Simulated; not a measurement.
# ZnSe: course of a relaxation

These are results of an electronic-structure code, DFT PBE, scalar-relativistic, plane waves, PAW, not measurements. Settings: 420 eV cutoff, 8×8×4 k-mesh, Gaussian smearing of 0.02 eV, no spin polarisation.

What was changed in CdTe: Cd → Zn, Te → Se on all its sites, cell and atoms relaxed.

Command:

```bash
dft run input.yaml --threads 1 --pin off --max-ram 2560MiB --backend cpu --events-out ev --progress --plain --runs-dir out
```

Input:

```yaml
crystal:
  lattice:
    - [2.1100262256, -3.6516689832, 0.0]
    - [2.1100262256, 3.6516689832, 0.0]
    - [0.0, 0.0, 6.9182971381]
  atoms:
    - { symbol: Zn, position: [0.8337065369, 0.1662934631, 1.0002367809] }
    - { symbol: Zn, position: [0.1662934631, 0.8337065369, 0.5002367809] }
    - { symbol: Se, position: [0.1671017789, 0.8328982211, 0.8747632191] }
    - { symbol: Se, position: [0.8328982211, 0.1671017789, 0.3747632191] }
basis:
  ecutwfc: 420
kpoints:
  mp_grid: { grid: [8, 8, 4] }
hamiltonian:
  xc: pbe
scf:
  occupations: { method: gaussian, width: 0.02 }
output:
  forces: true
  stress: true
  eigenvalues: true
relax:
  adjacent_minimum: "off"
  f_tol: 0.01
  max_steps: 60
  cell: { stress_tol: 0.1 }
```

F is the free energy. Steps run on the plane waves of an earlier cell, but the last one, and at times one on the way, on a freshly chosen basis, so a repeated geometry can differ a little in energy.

Steps:

```csv
step,F − F(1) (eV),largest force component (eV/Å),V (Å³/atom),P (GPa)
1,0.0000,0.015,26.653,-5.23
2,-0.2272,0.004,23.746,-0.39
3,-0.2283,0.002,23.540,0.10
4,-0.2283,0.000,23.580,0.00
5,-0.2250,0.000,23.580,-0.01
```

Relaxed structure:

```yaml
crystal:
  lattice:
    - [2.02400, -3.50554, 0.00000]
    - [2.02400, 3.50554, 0.00000]
    - [0.00000, 0.00000, 6.64667]
  atoms:
    - { symbol: Zn, position: [0.83337, 0.16663, 0.00036] }
    - { symbol: Zn, position: [0.16663, 0.83337, 0.50036] }
    - { symbol: Se, position: [0.16670, 0.83330, 0.87464] }
    - { symbol: Se, position: [0.83330, 0.16670, 0.37464] }
```

Symmetry: P6_3mc, No. 186, hexagonal system. Conventional cell: a = 4.048 Å, b = 4.048 Å, c = 6.647 Å, α = 90.00°, β = 90.00°, γ = 120.00°. Zn (site symmetry 3m) is surrounded by 4 Se at 2.48 to 2.49 Å. Se (site symmetry 3m) is surrounded by 4 Zn at 2.48 to 2.49 Å.

The run converged. It took 110 s on 1 thread of Arm Neoverse V1, with other jobs on the host, peak memory 0.46 GiB.